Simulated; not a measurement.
The system is V.

```
V
1.0
    -1.51435    1.51435    1.51435
     1.51435   -1.51435    1.51435
     1.51435    1.51435   -1.51435
V
1
Direct
  0.00000 0.00000 0.00000
```

Base run:

- Program: an electronic-structure code
- Functional: PBE
- Potentials or basis: built-in PAW
- Cutoff: 420 eV (not typed: the program's choice for these potentials)
- k mesh: 10 × 10 × 10
- Occupations: fermi-dirac, width 0.05 eV
- Spin: collinear spin, ferromagnetic start
- Starting moments: [4.0] μB
- Fixed moment: 4 μB

Its results: pressure 64.1 GPa; site moments V +3.12 μB.

Task: After a change of settings the same cell gave: pressure -0.6 GPa; site moments V +0.78 μB. Which change was it?
A. fixed moment from 4 μB to 2 μB; moments at the start from [4.0] to [2.0]
B. fixed moment from 4 μB to 1 μB; moments at the start from [4.0] to [1.0]
C. fixed moment from 4 μB to 1.5 μB; moments at the start from [4.0] to [1.5]
D. fixed moment from 4 μB to 2.5 μB; moments at the start from [4.0] to [2.5]

Result: B.

Caveats: the total moment is fixed, so each spin has its own Fermi level; the thresholds are loose for stress; the pressure on the cell as given is tens of GPa (some runs).

Timing: 7 timed runs behind this (PBE single point) needed 0.66 to 0.8 s of wall time each (median 0.74 s), on 2 threads of Arm Neoverse V2. Launch command: `dft run input.yaml --threads 2 --pin off --max-ram 5632MiB --backend cpu --events-out ev --progress --plain --runs-dir out`. The hosts were shared, so the times are rough. The program was a development build.
